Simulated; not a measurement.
Crystal: Zn2SeS.

```
CELL_PARAMETERS angstrom
1.95375 1.12800 6.38365
-1.95375 1.12800 6.38365
0.00000 -2.25600 6.38365
ATOMIC_POSITIONS crystal
Se 0.62453 0.62453 0.62453
Zn 0.49638 0.49638 0.49638
Zn 0.00374 0.00374 0.00374
S 0.12535 0.12535 0.12535
```

The cell comes from a database or a generator and needn't be the stable form of this composition.

Base run:

```yaml
Program: an electronic-structure code
Functional: HSE06
Potentials_or_basis: built-in PAW
Cutoff: "420 eV (not typed: the program's choice for these potentials)"
k_mesh: 5 × 5 × 5
Occupations: fermi-dirac, width 0.05 eV
Spin: no spin polarisation
```

Its results: band gap on the k mesh 2.63 eV, direct; pressure 1.5 GPa; largest force 0.035 eV/Å.

Task: The run is repeated on the same cell with these changes: functional from HSE06 to r2SCAN0; cutoff from 420 eV (not typed: the program's choice for these potentials) to 500 eV (not typed: the program's choice for these potentials). What comes out?

Result: Band gap on the k mesh 3.62 eV, direct; pressure 0.1 GPa; largest force 0.024 eV/Å.

Caveats: odd divisions of the mesh miss points on the zone boundary, where band edges often lie, so the gap on the mesh can be too wide; the PAW data sets come from PBE, with cores solved anew for the run's functional, which leaves a small shift of forces and pressure; the density of states is complete only up to the lowest level of the last band computed; the thresholds are loose for stress.

Run times: of two timed runs behind this (inputs of 4 atoms), the shorter needed 48 s of wall time and the longer 74 s, on 2 threads of Intel Xeon 6975P-C (Granite Rapids). Launch command: `dft run input.yaml --threads 2 --pin off --max-ram 5632MiB --backend cpu --events-out ev --progress --plain --runs-dir out`. The hosts were shared, and the program was a development build.
